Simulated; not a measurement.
Input and command of a calculation (plane waves; scalar-relativistic PAW potentials unless the input names others):

```yaml
crystal:
  lattice:
    - [4.2538458108, 0.0, 0.0]
    - [0.0, -4.2538458108, 0.0]
    - [0.0, 0.0, -4.2538458108]
  atoms:
    - { symbol: Mg, position: [-0.0623353677, -0.0623353677, 0.0] }
    - { symbol: Mg, position: [0.5, 0.5, 0.0] }
    - { symbol: Mg, position: [0.5, 0.0, 0.5] }
    - { symbol: Mg, position: [0.0, 0.5, 0.5] }
    - { symbol: O, position: [0.5, 0.0, 0.0] }
    - { symbol: O, position: [0.0, 0.5, 0.0] }
    - { symbol: O, position: [0.0, 0.0, 0.5] }
    - { symbol: O, position: [0.5, 0.5, 0.5] }
basis:
  ecutwfc: 420
kpoints:
  mp_grid: { grid: [6, 6, 6] }
hamiltonian:
  xc: pbe
scf:
  occupations: { method: fixed }
  max_iter: 75
output:
  forces: true
  eigenvalues: true
  stress: true
```

```bash
dft run input.yaml --threads 1 --pin off --max-ram 2560MiB --backend cpu --events-out ev --progress --plain --runs-dir out
```

Abridged log:
```
Basis set: ecut = 420 eV, 1503 PW (Γ), exchange–correlation on 60×60×60 points (8 copies of the dense FFT grid, shifted against one another)
Bands: 40, of which v1, the nominal top of the filled ones, is band 32 counted from 1 (31 counted from 0)
Symmetry: 4 space group operations
k-points: 52 of 216 (time reversal used)
SCF iter   1: F=—  HF=-9975.879926 eV  |F-HF|=—  |Δ(HF+E_count)|=         —  Δρ=8.09e-4  dr2=4.47e-4  ethr=1.77e-3  ⟨swp⟩=4.8  Hψ=7430  notcnv=0  defer=278
SCF iter   2: F=—  HF=-9975.879361 eV  |F-HF|=—  |Δ(HF+E_count)|=   5.65e-4  Δρ=4.61e-4  dr2=1.27e-4  ethr=6.99e-7  ⟨swp⟩=2.1  Hψ=4279  notcnv=0  defer=312
SCF iter   3: F=—  HF=-9975.879479 eV  |F-HF|=—  |Δ(HF+E_count)|=   1.18e-4  Δρ=2.01e-4  dr2=2.75e-5  ethr=1.99e-7  ⟨swp⟩=2.0  Hψ=3023  notcnv=0  defer=250
automatic band count: iteration 3 solves 39 bands in place of 40: the levels show a gap, and the empty bands left out lie too high to hold charge; the band table lists the bands solved (type scf.n_extra_bands for more)
SCF iter   4: F=—  HF=-9975.878130 eV  |F-HF|=—  |Δ(HF+E_count)|=   1.35e-3  Δρ=5.09e-5  dr2=1.48e-6  ethr=4.30e-8  ⟨swp⟩=2.0  Hψ=3613  notcnv=0  defer=206
SCF iter   5: F=—  HF=-9975.878131 eV  |F-HF|=—  |Δ(HF+E_count)|=   3.78e-7  Δρ=2.29e-5  dr2=3.42e-7  ethr=2.31e-9  ⟨swp⟩=2.0  Hψ=2651  notcnv=0  defer=208
SCF iter   6: F=-9975.878131 eV  HF=-9975.878131 eV  |F-HF|=6.14e-9  |Δ(HF+E_count)|=   1.39e-8  Δρ=8.87e-6  dr2=4.45e-8  ethr=1.56e-10  ⟨swp⟩=8.7  Hψ=8913  notcnv=0
SCF 1 converged in 6 iterations: F = -9975.878131 eV  dr2 = 4.45e-8
SCF converged after 6 iterations
Free energy (F): -9975.878131 eV
Harris-Foulkes:  -9975.878131 eV  (|F-HF|=6.14e-9)
Internal energy: -9975.878131 eV  (E = F + TS)
E sigma→0 (E₀):  -9975.878131 eV
Fermi energy:    7.748523 eV
--- Forces (eV/Å), atoms counted from 1 ---
  atom   1  Mg     2.74984498    -2.74984498     0.00000000
  atom   2  Mg    -0.76131905     0.76131905     0.00000000
  atom   3  Mg    -0.62415584    -0.20412725     0.00000000
  atom   4  Mg     0.20412725     0.62415584     0.00000000
  atom   5  O     -1.01859488     0.23888428     0.00000000
  atom   6  O     -0.23888428     1.01859488     0.00000000
  atom   7  O     -0.38755670     0.38755670     0.00000000
  atom   8  O      0.07656984    -0.07656984     0.00000000
--- Stress (GPa, compression-positive) ---
        5.561288       0.402080       0.000000
        0.402080       5.561288       0.000000
        0.000000       0.000000       0.352829
  P = ⅓ Tr σ = 3.8251 GPa (38.251 kbar)
```

One setting here is unusual or wrong in general: fixed occupations typed without regard to the gap (scf.occupations: {"method": "gaussian", "width": 0.05} → {"method": "fixed"}). For this cell it did little harm to the result: the run converged in 6 SCF iterations (reference: 6) with an energy at zero smearing within 0.01 meV/atom of the reference's, pressure 3.83 GPa, largest force 3.889 eV/Å, gap on the mesh 4.44 eV. A reference run from the same start on usual settings converged with pressure 3.83 GPa, largest force 3.889 eV/Å, gap on the mesh 4.44 eV.

Time: 20 s on 1 thread of Arm Neoverse N1 (shared host), peak memory 0.34 GiB.